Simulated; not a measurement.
**RuTe₂: strain energy, fitted**

RuTe₂, Pnnm, a = 5.235 Å, b = 6.347 Å, c = 3.992 Å. The structure is a COD entry; whether it is the stable form wasn't checked. The program: LDA, PAW, 420 eV, Γ-centred 8×6×10 mesh on 6 atoms, Gaussian smearing 0.02 eV; no spin polarisation. Series: equal strain along all axes, cell held, atoms relaxed; x is the strain in per cent. y is the free energy over the unstrained cell, V0 = 22.109 Å³/atom.

```tsv
x (%)	y (meV/atom)
-3.0	?
-1.5	19.19
0.0	0.00
1.5	17.17
3.0	64.63
```

Fit y = c2 x² + c3 x³ to the other rows, turn c2 into a modulus, and predict the missing energy.

Least squares on the rows shown. y = 8.0798 x² − 0.29955 x³. In eV per unit strain² c2 is 80.80; the stiffness is B for this strain (E = 9/2 B V0 ε², shape held): 2 × 80.80 × 160.2 / (9 × 22.109) = 130 GPa. At x = -3.0 the fit asked for gives 80.81 meV/atom. The run gave 81.70 meV/atom, so the fit is 0.89 meV/atom too low, 1.1 % of the span of the series, against an rms of 0.001 meV/atom on the fitted rows. The row lies outside the fitted range. With a term in x⁴ added, a fit to the same known rows (none to spare) predicts 80.79 meV/atom, no real gain.

Time and hardware: 10 of the runs behind this (inputs of 6 atoms) took 57 s to 5.1 min of wall time each (median 3.4 min), on one thread of Arm Neoverse N1 or Arm Neoverse V1. The hosts were shared with other jobs. The program was a development build.
